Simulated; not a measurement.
SnS₂ (P6_3mc) from a database of computed structures: a relaxation of cell and atoms in a PAW code (r2SCAN+rVV10). It starts from the PBE-D3(BJ) relaxation's end cell.

```yaml
crystal:
  lattice:
    - [3.6682676835, 0.0, 0.0]
    - [-1.8341338417, 3.1768130018, 0.0]
    - [0.0, 0.0, 11.6592204558]
  atoms:
    - { symbol: Sn, position: [0.3333333333, 0.6666666667, 0.625078337] }
    - { symbol: Sn, position: [0.6666666667, 0.3333333333, 0.125078337] }
    - { symbol: S, position: [0.6666666667, 0.3333333333, 0.7518163055] }
    - { symbol: S, position: [0.3333333333, 0.6666666667, 0.2518163055] }
    - { symbol: S, position: [0.0, 0.0, -0.0018926426] }
    - { symbol: S, position: [0.0, 0.0, 0.4981073574] }
kpoints:
  mp_grid: { grid: [12, 12, 2] }
hamiltonian:
  xc: r2scan
  dispersion: rvv10
scf:
  occupations: { method: fermi_dirac, width: 0.02 }
relax:
  f_tol: 0.005
  cell: {}
```

The trajectory has 6 recorded frames, each with fractional positions and then forces in eV/Å along x, y and z. Some frames, the last among them, repeat a geometry solved again on a basis re-selected at its cell; pressure is positive in compression.

Step 1: energy 0.0 meV/atom from step 1, largest force component 0.248 eV/Å, pressure -0.70 GPa; a = 3.668 Å, b = 3.668 Å, c = 11.659 Å, α = 90.00°, β = 90.00°, γ = 120.00°
```
Sn 0.3333 0.6667 0.6251     0.000   0.000  -0.002
Sn 0.6667 0.3333 0.1251     0.000   0.000  -0.002
S  0.6667 0.3333 0.7518     0.000   0.000  -0.246
S  0.3333 0.6667 0.2518     0.000   0.000  -0.246
S  0.0000 0.0000 0.9981     0.000   0.000   0.249
S  0.0000 0.0000 0.4981     0.000   0.000   0.249
```

Step 2 (rejected): energy +9.0 meV/atom from step 1, largest force component 0.552 eV/Å, pressure +0.77 GPa; a = 3.703 Å, b = 3.703 Å, c = 11.997 Å, α = 90.00°, β = 90.00°, γ = 120.00°
```
Sn 0.3333 0.6667 0.6251     0.000   0.000  -0.012
Sn 0.6667 0.3333 0.1251     0.000   0.000  -0.012
S  0.6667 0.3333 0.7420     0.000   0.000   0.552
S  0.3333 0.6667 0.2420     0.000   0.000   0.552
S  0.0000 0.0000 0.0079     0.000   0.000  -0.541
S  0.0000 0.0000 0.5079     0.000   0.000  -0.541
```

Step 3: energy -2.7 meV/atom from step 1, largest force component 0.019 eV/Å, pressure -0.15 GPa; a = 3.669 Å, b = 3.669 Å, c = 11.824 Å, α = 90.00°, β = 90.00°, γ = 120.00°
```
Sn 0.3333 0.6667 0.6251     0.000   0.000  -0.006
Sn 0.6667 0.3333 0.1251     0.000   0.000  -0.006
S  0.6667 0.3333 0.7486     0.000   0.000  -0.013
S  0.3333 0.6667 0.2486     0.000   0.000  -0.013
S  0.0000 0.0000 0.0014     0.000   0.000   0.019
S  0.0000 0.0000 0.5014     0.000   0.000   0.019
```

Step 4: energy -2.9 meV/atom from step 1, largest force component 0.012 eV/Å, pressure +0.02 GPa; a = 3.663 Å, b = 3.663 Å, c = 11.906 Å, α = 90.00°, β = 90.00°, γ = 120.00°
```
Sn 0.3333 0.6667 0.6250     0.000   0.000  -0.004
Sn 0.6667 0.3333 0.1250     0.000   0.000  -0.004
S  0.6667 0.3333 0.7478     0.000   0.000   0.012
S  0.3333 0.6667 0.2478     0.000   0.000   0.012
S  0.0000 0.0000 0.0022     0.000   0.000  -0.009
S  0.0000 0.0000 0.5022     0.000   0.000  -0.009
```

Step 5: energy -2.9 meV/atom from step 1, largest force component 0.003 eV/Å, pressure +0.01 GPa; a = 3.661 Å, b = 3.661 Å, c = 11.940 Å, α = 90.00°, β = 90.00°, γ = 120.00°
```
Sn 0.3333 0.6667 0.6250     0.000   0.000  -0.001
Sn 0.6667 0.3333 0.1250     0.000   0.000  -0.001
S  0.6667 0.3333 0.7476     0.000   0.000   0.003
S  0.3333 0.6667 0.2476     0.000   0.000   0.003
S  0.0000 0.0000 0.0024     0.000   0.000  -0.001
S  0.0000 0.0000 0.5024     0.000   0.000  -0.001
```

Step 6: energy -3.0 meV/atom from step 1, largest force component 0.003 eV/Å, pressure +0.01 GPa; a = 3.661 Å, b = 3.661 Å, c = 11.940 Å, α = 90.00°, β = 90.00°, γ = 120.00°
```
Sn 0.3333 0.6667 0.6250     0.000   0.000  -0.001
Sn 0.6667 0.3333 0.1250     0.000   0.000  -0.001
S  0.6667 0.3333 0.7476     0.000   0.000   0.003
S  0.3333 0.6667 0.2476     0.000   0.000   0.003
S  0.0000 0.0000 0.0024     0.000   0.000  -0.001
S  0.0000 0.0000 0.5024     0.000   0.000  -0.001
```

The walk took 5 steps, besides SCFs solved again on a fresh basis, and changed the volume by +2.0 %. The last SCF, on a fresh basis, lies 3.0 meV an atom below the first. Final cell: the symmetry is P6_3mc (No. 186, hexagonal); conventional cell a = 3.661 Å, c = 11.940 Å, 23.10 Å³ an atom. Around Sn lie 6 S at 2.57 Å; around S lie 3 Sn at 2.57 Å.

Command: `dft run input.yaml --threads 4 --pin off --max-ram 5529MiB --backend cpu --events-out ev --progress --plain --runs-dir out`. It took 43 s on 4 threads of Arm Neoverse V2 (shared host), load about 0.3 per core; peak host memory 0.83 GiB.

Calculated for a static, non-magnetic cell.
